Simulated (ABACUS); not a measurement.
# SiC (Moissanite 3C) (F-43m) in ABACUS: settings compared

One crystal, SiC (Moissanite 3C), is run at these levels: BLYP, PBEsol, M06-L; tasks: relaxation of cell and atoms, single point.

Program: ABACUS 3.10.1. These are calculated values, not measurements. Logs are shortened: lines on timing, memory, paths and dates and some standing lists are left out, and cuts for length are marked.

**Experimental background.**

From “Insight into the structural, elastic and electronic properties of a new orthorhombic 6O-SiC polytype”, 2020, pmc:7200658, for a bulk crystal of SiC: band gap 2.4 eV (indirect).

The runs below are set against these values where they give the same quantity.

**1. Starting point**

The structure is cubic, space group F-43m (No. 216). Conventional cell: a = 4.358 Å, b = 4.358 Å, c = 4.358 Å, α = 90.00°, β = 90.00°, γ = 90.00°. Si (site symmetry -43m) is surrounded by 4 C at 1.89 Å. C (site symmetry -43m) is surrounded by 4 Si at 1.89 Å.

**2. Relaxation of cell and atoms, BLYP**

Input file run_abacus.py:

```python
"""Relaxation by an ASE optimiser with ABACUS as a small file-based calculator."""
import re
import subprocess
import spglib
from ase import Atoms
import numpy as np
from ase.calculators.calculator import Calculator, all_changes
from ase.filters import FrechetCellFilter
from ase.io import read
from ase.optimize import BFGS
from ase.stress import full_3x3_to_voigt_6_stress
from ase.units import Bohr, GPa

atoms = read("SiC.cif")
cell, frac, numbers = spglib.standardize_cell((atoms.cell[:], atoms.get_scaled_positions(), atoms.numbers), to_primitive=True, symprec=1e-4)
atoms = Atoms(numbers=numbers, cell=cell, scaled_positions=frac, pbc=True)  # the primitive cell
atoms = atoms[(-atoms.numbers).argsort(kind="stable")]  # ABACUS lists atoms element by element
pseudo = {'Si': '14_Si_4_1.9_1.9_pbe_n_v1.0.upf', 'C': '06_C_4_1.2_1.2_pbe_n_v1.0.upf'}
orbital = {'Si': 'Si_confined-atom_7au_2s2p1d.orb', 'C': 'C_confined-atom_6au_2s2p1d.orb'}
magmoms = None
kmesh = [9, 9, 9]
params = {
    'suffix': 'SiC',
    'calculation': 'scf',
    'basis_type': 'lcao',
    'pseudo_dir': './',
    'orbital_dir': './',
    'symmetry': 1,
    'dft_functional': 'GGA_X_B88+GGA_C_LYP',
    'ecutwfc': 100,
    'pseudo_rcut': 10,
    'nspin': 1,
    'nbands': 8,
    'ks_solver': 'genelpa',
    'smearing_method': 'fd',
    'smearing_sigma': 0.00367493,
    'scf_thr': 1e-07,
    'scf_nmax': 100,
    'mixing_type': 'broyden',
    'mixing_beta': 0.7,
    'cal_force': 1,
    'cal_stress': 1,
    'out_mul': 1,
}

def write_input(atoms):
    symbols = atoms.get_chemical_symbols()
    elements = list(dict.fromkeys(symbols))
    lines = ["ATOMIC_SPECIES"] + [f"{e} {atoms.get_masses()[symbols.index(e)]:.4f} {pseudo[e]}" for e in elements]
    if orbital:
        lines += ["", "NUMERICAL_ORBITAL"] + [orbital[e] for e in elements]
    lines += ["", "LATTICE_CONSTANT", f"{1 / Bohr:.10f}", "", "LATTICE_VECTORS"]
    lines += [" ".join(f"{x:.10f}" for x in v) for v in atoms.cell]
    lines += ["", "ATOMIC_POSITIONS", "Direct"]
    for e in elements:
        lines += ["", e, "0.0", str(symbols.count(e))]
        for i, p in enumerate(atoms.get_scaled_positions(wrap=False)):
            if symbols[i] == e:
                mag = "" if magmoms is None else " mag " + " ".join(str(x) for x in (magmoms[i] if isinstance(magmoms[i], list) else [magmoms[i]]))
                lines.append(" ".join(f"{x:.10f}" for x in p) + " 1 1 1" + mag)
    open("STRU", "w").write("\n".join(lines) + "\n")
    open("KPT", "w").write("K_POINTS\n0\nGamma\n%d %d %d 0 0 0\n" % tuple(kmesh))
    open("INPUT", "w").write("INPUT_PARAMETERS\n" + "".join(f"{k:<20s}{v}\n" for k, v in params.items()))

class Abacus(Calculator):
    implemented_properties = ["energy", "free_energy", "forces", "stress"]

    def calculate(self, atoms=None, properties=("energy",), system_changes=all_changes):
        super().calculate(atoms, properties, system_changes)
        write_input(self.atoms)
        subprocess.run(['mpirun', '-np', '4', 'abacus'], check=True)
        log = open("OUT.SiC/running_scf.log").read()
        if "charge density convergence is achieved" not in log:
            raise RuntimeError("SCF not converged")
        rows = lambda title, n: np.array([l.split()[-3:] for l in log.split(title)[-1].split("\n")[2:2 + n]], float)
        energy = float(re.findall(r"FINAL_ETOT_IS (\S+)", log)[-1])
        stress = -rows("TOTAL-STRESS", 3) / 10 * GPa  # ABACUS prints kbar, compression positive
        self.results = dict(energy=energy, free_energy=energy, forces=rows("TOTAL-FORCE", len(self.atoms)), stress=full_3x3_to_voigt_6_stress(stress))

atoms.calc = Abacus()
opt = BFGS(FrechetCellFilter(atoms), logfile="opt.log", trajectory="relax.traj")
print("optimiser converged:", opt.run(fmax=0.03, steps=60))
```

Input file SiC.cif:

```cif
data_SiC
_cell_length_a 4.35800000
_cell_length_b 4.35800000
_cell_length_c 4.35800000
_cell_angle_alpha 90.00000000
_cell_angle_beta 90.00000000
_cell_angle_gamma 90.00000000
_space_group_name_H-M_alt 'F-43m'
_space_group_name_Hall 'F -4 2 3'
_space_group_IT_number 216
loop_
_space_group_symop_operation_xyz
'x,y,z'
'y,-x,-z'
'-x,-y,z'
'-y,x,-z'
'x,-y,-z'
'y,x,z'
'-x,y,-z'
'-y,-x,z'
'z,x,y'
'-z,y,-x'
'z,-x,-y'
'-z,-y,x'
'-z,x,-y'
'z,y,x'
'-z,-x,y'
'z,-y,-x'
'y,z,x'
'-x,-z,y'
'-y,z,-x'
'x,-z,-y'
'-y,-z,x'
'x,z,y'
'y,-z,-x'
'-x,z,-y'
'x,y+1/2,z+1/2'
'y,-x+1/2,-z+1/2'
'-x,-y+1/2,z+1/2'
'-y,x+1/2,-z+1/2'
'x,-y+1/2,-z+1/2'
'y,x+1/2,z+1/2'
'-x,y+1/2,-z+1/2'
'-y,-x+1/2,z+1/2'
'z,x+1/2,y+1/2'
'-z,y+1/2,-x+1/2'
'z,-x+1/2,-y+1/2'
'-z,-y+1/2,x+1/2'
'-z,x+1/2,-y+1/2'
'z,y+1/2,x+1/2'
'-z,-x+1/2,y+1/2'
'z,-y+1/2,-x+1/2'
'y,z+1/2,x+1/2'
'-x,-z+1/2,y+1/2'
'-y,z+1/2,-x+1/2'
'x,-z+1/2,-y+1/2'
'-y,-z+1/2,x+1/2'
'x,z+1/2,y+1/2'
'y,-z+1/2,-x+1/2'
'-x,z+1/2,-y+1/2'
'x+1/2,y,z+1/2'
'y+1/2,-x,-z+1/2'
'-x+1/2,-y,z+1/2'
'-y+1/2,x,-z+1/2'
'x+1/2,-y,-z+1/2'
'y+1/2,x,z+1/2'
'-x+1/2,y,-z+1/2'
'-y+1/2,-x,z+1/2'
'z+1/2,x,y+1/2'
'-z+1/2,y,-x+1/2'
'z+1/2,-x,-y+1/2'
'-z+1/2,-y,x+1/2'
'-z+1/2,x,-y+1/2'
'z+1/2,y,x+1/2'
'-z+1/2,-x,y+1/2'
'z+1/2,-y,-x+1/2'
'y+1/2,z,x+1/2'
'-x+1/2,-z,y+1/2'
'-y+1/2,z,-x+1/2'
'x+1/2,-z,-y+1/2'
'-y+1/2,-z,x+1/2'
'x+1/2,z,y+1/2'
'y+1/2,-z,-x+1/2'
'-x+1/2,z,-y+1/2'
'x+1/2,y+1/2,z'
'y+1/2,-x+1/2,-z'
'-x+1/2,-y+1/2,z'
'-y+1/2,x+1/2,-z'
'x+1/2,-y+1/2,-z'
'y+1/2,x+1/2,z'
'-x+1/2,y+1/2,-z'
'-y+1/2,-x+1/2,z'
'z+1/2,x+1/2,y'
'-z+1/2,y+1/2,-x'
'z+1/2,-x+1/2,-y'
'-z+1/2,-y+1/2,x'
'-z+1/2,x+1/2,-y'
'z+1/2,y+1/2,x'
'-z+1/2,-x+1/2,y'
'z+1/2,-y+1/2,-x'
'y+1/2,z+1/2,x'
'-x+1/2,-z+1/2,y'
'-y+1/2,z+1/2,-x'
'x+1/2,-z+1/2,-y'
'-y+1/2,-z+1/2,x'
'x+1/2,z+1/2,y'
'y+1/2,-z+1/2,-x'
'-x+1/2,z+1/2,-y'
loop_
_atom_site_label
_atom_site_type_symbol
_atom_site_symmetry_multiplicity
_atom_site_Wyckoff_symbol
_atom_site_fract_x
_atom_site_fract_y
_atom_site_fract_z
_atom_site_occupancy
Si1 Si 4 a 0.0000000000 0.0000000000 0.0000000000 1
C1 C 4 c 0.2500000000 0.2500000000 0.2500000000 1
```

Potentials or basis: SPMS ONCV 1.0 PBE, DZP LCAO (the cutoffs set its grid).

Command:

```sh
> OMP_NUM_THREADS=1 python run_abacus.py > log
```

running log:

```text
ABACUS v3.10.1

               Atomic-orbital Based Ab-initio Computation at UStc

 ------------------------------------------------------------------------------------

 READING GENERAL INFORMATION
                           global_out_dir = OUT.SiC/
                           global_in_card = INPUT
                               pseudo_dir = ./
[... 8 lines left out ...]

 READING ATOM TYPE 1
                               atom label = Si
                      L=0, number of zeta = 2
                      L=1, number of zeta = 2
                      L=2, number of zeta = 1
             number of atom for this type = 1

 READING ATOM TYPE 2
                               atom label = C
                      L=0, number of zeta = 2
                      L=1, number of zeta = 2
                      L=2, number of zeta = 1
             number of atom for this type = 1

                        TOTAL ATOM NUMBER = 2
DIRECT COORDINATES
    atom                   x                   y                   z     mag                  vx                  vy                  vz
taud_Si1            0.0000000000        0.0000000000        0.0000000000  0.0000        0.0000000000        0.0000000000        0.0000000000
taud_C1            0.2500000000        0.2500000000        0.2500000000  0.0000        0.0000000000        0.0000000000        0.0000000000

                          Volume (Bohr^3) = 149.388
                             Volume (A^3) = 22.1369

 Lattice vectors: (Cartesian coordinate: in unit of a_0)
                   +0            +2.22859            +2.22859
             +2.22859                  +0            +2.22859
             +2.22859            +2.22859                  +0
 Reciprocal vectors: (Cartesian coordinate: in unit of 2 pi/a_0)
            -0.224358           +0.224358           +0.224358
            +0.224358           -0.224358           +0.224358
            +0.224358           +0.224358           -0.224358
 The esolver type has been set to : ksdft_lcao

                PAO radial cut off (Bohr) = 10

 Read in pseudopotential file is 14_Si_4_1.9_1.9_pbe_n_v1.0.upf
                     pseudopotential type = NC
          exchange-correlation functional = PBE
                 nonlocal core correction = 1
                        valence electrons = 4
                                     lmax = 2
                           number of zeta = 2
                     number of projectors = 6
                           L of projector = 0
                           L of projector = 0
                           L of projector = 1
                           L of projector = 1
                           L of projector = 2
[... 194 lines left out ...]
 SETUP SEARCHING RADIUS FOR PROGRAM TO SEARCH ADJACENT ATOMS
                  longest orb rcut (Bohr) = 7
   longest nonlocal projector rcut (Bohr) = 1.94
                     search radius (Bohr) = 17.9
              searching radius is (Bohr)) = 17.9
         searching radius unit is (Bohr)) = 1.89
                         PeriodicBoundary = 1
                        Radius(unit:lat0) = 9.46
                                   glayer = [ 5, 5, 5 ]
                             glayer_minus = [ 4, 4, 4 ]

Find the coordinate range of the input atom(unit:lat0).
                                  min_tau = [ -17.8, -17.8, -17.8 ]
                                  max_tau = [ 18.9, 18.9, 18.9 ]
                                BoxNumber = [ 9, 9, 9 ]

 SETUP EXTENDED REAL SPACE GRID FOR GRID INTEGRATION
                          real space grid = [ 40, 40, 40 ]
                 big cell numbers in grid = [ 8, 8, 8 ]
             meshcell numbers in big cell = [ 5, 5, 5 ]
                        extended fft grid = [ 12, 12, 12 ]
                dimension of extened grid = [ 33, 33, 33 ]
                            UnitCellTotal = 125
              Atom number in sub-FFT-grid = 2
    Local orbitals number in sub-FFT-grid = 26
                                ParaV.nnr = 13729
                                 init_chg = atomic

 LCAO ALGORITHM --------------- ION=   1  ELEC=   1--------------------------------

 Density error is 0.281206890039
----------------------------------------------------------
     Energy           Rydberg                 eV
----------------------------------------------------------
 E_KohnSham     -20.1742979560       -274.4854053515
 E_Harris       -19.0878271510       -259.7032116926
 E_Fermi        0.6569101836         8.9377215707
----------------------------------------------------------
[... 80 lines left out ...]
 Density error is 1.89287340182e-08
----------------------------------------------------------
     Energy           Rydberg                 eV
----------------------------------------------------------
 E_KohnSham     -20.3350445341       -276.6724747469
 E_KS(sigma->0) -20.3350445340       -276.6724747468
 E_Harris       -20.3350444544       -276.6724736632
 E_band         2.0458881197         27.8357358988
 E_one_elec     4.9908887845         67.9045255538
 E_Hartree      2.4378107633         33.1681170270
 E_xc           -7.2982381558        -99.2976242796
 E_Ewald        -20.4655059261       -278.4474930478
 E_entropy(-TS) -0.0000000000        -0.0000000003
 E_descf        0.0000000000         0.0000000000
 E_exx          0.0000000000         0.0000000000
 E_Fermi        0.7427228515         10.1052628148
----------------------------------------------------------

 charge density convergence is achieved
 final etot is -276.67247475 eV
 EFERMI = 10.105262815 eV

 STATE ENERGY(eV) AND OCCUPATIONS    NSPIN == 1
 1/35 kpoint (Cartesian) = 0.0000 0.0000 0.0000 (628 pws)
       1       -5.58080     0.00274348
       2        9.15361     0.00274348
       3        9.15361     0.00274348
       4        9.15361     0.00274348
       5        15.5140    2.87678e-50
       6        16.1079    1.99434e-55
       7        16.1079    1.99434e-55
       8        16.1079    1.99434e-55
[... 41 lines left out ...]
 6/35 kpoint (Cartesian) = 0.0000 0.0000 0.049857 (629 pws)
       1       -5.29179      0.0164609
       2        8.25027      0.0164609
       3        8.61324      0.0164609
       4        8.61324      0.0164609
       5        15.3464    4.92283e-48
       6        16.2932    2.94357e-56
       7        16.9316    8.38141e-62
       8        16.9316    8.38141e-62

[... levels at 29 further k points ...]

 correction force for each atom along direction 1 is 0.00738881
 correction force for each atom along direction 2 is -0.00411944
 correction force for each atom along direction 3 is -0.00480552
------------------------------------------------------------------------------------------
 TOTAL-FORCE (eV/Angstrom)
------------------------------------------------------------------------------------------
                       Si1         0.0000000000         0.0000000000         0.0000000000
                        C1         0.0000000000         0.0000000000         0.0000000000
------------------------------------------------------------------------------------------

----------------------------------------------------------------
 TOTAL-STRESS (KBAR)
----------------------------------------------------------------
         0.2135242096         0.0000000000        -0.0000000000
         0.0000000000         0.2135242096        -0.0000000000
        -0.0000000000         0.0000000000         0.2135242096
----------------------------------------------------------------
 TOTAL-PRESSURE: 0.213524 KBAR

 --------------------------------------------
 !FINAL_ETOT_IS -276.6724747469403383 eV
 --------------------------------------------
```

Run time: 12 s. Hardware: 4 MPI ranks of Intel Xeon Platinum 8488C (Sapphire Rapids), shared host; peak memory 0.36 GiB.

What came out:

| Quantity | Value |
| --- | --- |
| Free energy | -276.6725 eV |
| Relaxed volume | 11.07 Å³/atom |
| Relaxed cell | a = 3.152 Å, b = 3.152 Å, c = 3.152 Å, α = 60.00°, β = 60.00°, γ = 60.00° |
| Space group after relaxing (to 0.05 Å) | F-43m (No. 216) |
| Energy gained by relaxing | 30.3 meV/atom |
| Ionic steps | 4 |
| Pressure after relaxing | 0.0 GPa |
| Band gap on the k mesh | 1.87 eV, indirect (least direct gap 4.83 eV) |
| Mulliken charges | Si +0.26; C -0.26 e |

Step by step:
```csv
step,energy change (eV),largest force (eV/Å),pressure (GPa),volume (Å³)
1,0.0000,0.0000,14.17,20.69
2,-0.0304,0.0000,9.69,21.10
3,-0.0605,0.0000,0.51,22.08
4,-0.0606,0.0000,0.02,22.14
```

Final structure:
```yaml
crystal:
  lattice:
    - [0.00000, 2.22859, 2.22859]
    - [2.22859, 0.00000, 2.22859]
    - [2.22859, 2.22859, 0.00000]
  atoms:
    - { symbol: Si, position: [0.00000, 0.00000, 0.00000] }
    - { symbol: C, position: [0.25000, 0.25000, 0.25000] }
```

Levels at points of the mesh, in eV from the valence-band top:
```csv
k point,band 1,band 2,band 3,band 4,band 5,band 6,band 7,band 8
"(0.00, 0.00, 0.00)",-14.73,0.00,0.00,0.00,6.36,6.95,6.95,6.95
```

Caveat: the atomic orbitals were generated for these runs and aren't a published set; Mulliken charges move with the basis; the potentials were made for another functional, which shifts forces and pressure; an odd mesh through Γ misses points on the zone boundary, where band edges often lie; the basis of atomic orbitals isn't converged, which shifts pressures, moduli and gaps. Zero-point motion and thermal expansion aren't in these numbers.

(Continued in part 2 of 2.)
